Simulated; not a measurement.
# NbN: response to strain

Aim: deform NbN (equal xx and yy strain of -1 %) and compute stress, forces and field gradients with LAPW, PAW and all-electron datasets made for the crystal.

Computed with an electronic-structure code (DFT PBE, scalar-relativistic, unless a step's input says otherwise).

### Step 1. The structure to begin with

It takes space group Fm-3m (No. 225, cubic). Conventional cell: a = 4.389 Å, b = 4.389 Å, c = 4.389 Å, α = 90.00°, β = 90.00°, γ = 90.00°. Around Nb (site symmetry m-3m) lie 6 N at 2.19 Å. N (site symmetry m-3m) has 6 Nb at 2.19 Å as nearest neighbours.

Structure file:

```cif
data_structure
_symmetry_space_group_name_H-M 'Fm-3m'
_symmetry_Int_Tables_number 225
_cell_length_a 4.3890
_cell_length_b 4.3890
_cell_length_c 4.3890
_cell_angle_alpha 90.000
_cell_angle_beta 90.000
_cell_angle_gamma 90.000
_cell_volume 84.55
loop_
_atom_site_label
_atom_site_type_symbol
_atom_site_symmetry_multiplicity
_atom_site_Wyckoff_symbol
_atom_site_fract_x
_atom_site_fract_y
_atom_site_fract_z
_atom_site_occupancy
Nb1 Nb 4 b 0.50000 0.00000 0.00000 1
N1 N 4 a 0.00000 0.00000 0.00000 1
```

The file gives the conventional cell by its symmetry; the runs use the cell typed in the input.

Atoms are numbered in the order of the input: Nb1, N2.

### Step 2. After the deformation

Space group Fm-3m before, I4/mmm after.

### Step 3. All-electron LAPW

Input file input.yaml:

```yaml
crystal:
  lattice:
    - [0.0, 2.172555, 2.1945]
    - [2.172555, 0.0, 2.1945]
    - [2.172555, 2.172555, 0.0]
  atoms:
    - { symbol: Nb, position: [0.5, 0.5, 0.5] }
    - { symbol: "N", position: [0.0, 0.0, 0.0] }
kpoints:
  mp_grid: { grid: [13, 13, 13] }
  band_path:
    path:
      - [0.0, 0.0, 0.0]
      - [0.0, 0.5, 0.5]
      - [0.25, 0.75, 0.5]
      - [0.0, 0.5, 0.0]
      - [0.0, 0.0, 0.0]
      - [0.5, 0.5, 0.0]
      - [0.3725125, 0.6274875, 0.0]
      - [-0.3725125, 0.3725125, 0.0]
      - [0.0, 0.0, 0.0]
    npoints: 5
scf:
  occupations: { method: fermi_dirac, width: 0.08 }
hamiltonian:
  xc: pbe
  pseudopotentials: { kind: all_electron, lapw: { basis_error: 0.00025 } }
output:
  forces: true
  stress: true
  eigenvalues: true
```

Launch:

```bash
> dft run input.yaml --threads 1 --pin off --max-ram 3072MiB --backend cpu --events-out ev --progress --plain --runs-dir out
```

### Step 4. PAW with frozen cores

Input file input.yaml:

```yaml
crystal:
  lattice:
    - [0.0, 2.172555, 2.1945]
    - [2.172555, 0.0, 2.1945]
    - [2.172555, 2.172555, 0.0]
  atoms:
    - { symbol: Nb, position: [0.5, 0.5, 0.5] }
    - { symbol: "N", position: [0.0, 0.0, 0.0] }
kpoints:
  mp_grid: { grid: [13, 13, 13] }
scf:
  occupations: { method: fermi_dirac, width: 0.08 }
hamiltonian:
  xc: pbe
  pseudopotentials: { kind: paw }
output:
  forces: true
  stress: true
  eigenvalues: true
  efg: { contact_densities: true }
```

### Step 5. Datasets made for this crystal

input.yaml, as its differences from that of step 4:

```diff
@@ -14,3 +14,3 @@
   xc: pbe
-  pseudopotentials: { kind: paw }
+  pseudopotentials: { kind: all_electron, datasets: crystal }
 output:
```

(Steps that only read results are left out.)

What does the calculation give? Wanted: pressure; largest shear or deviatoric stress.

The runs gave:

| quantity | value |
| --- | --- |
| pressure | LAPW 14.24, PAW 14.28, crystal datasets 14.24 GPa |
| largest shear or deviatoric stress (LAPW) | 4.59 GPa |

The largest part of the stress beyond the pressure is 4.59 GPa in size, in the zz component; the atoms are carried along and not relaxed. No run of the undeformed cell stands beside it, so the pressure holds what the given cell had before the change. PAW: stress within 0.04 GPa of LAPW. Crystal datasets: stress within 0.01 GPa of LAPW.

Run times: 3 timed runs behind this (inputs of 2 atoms) took 5.6 to 65 s of wall time each, on one thread of Arm Neoverse V1. The hosts were shared, and the program was a development build.
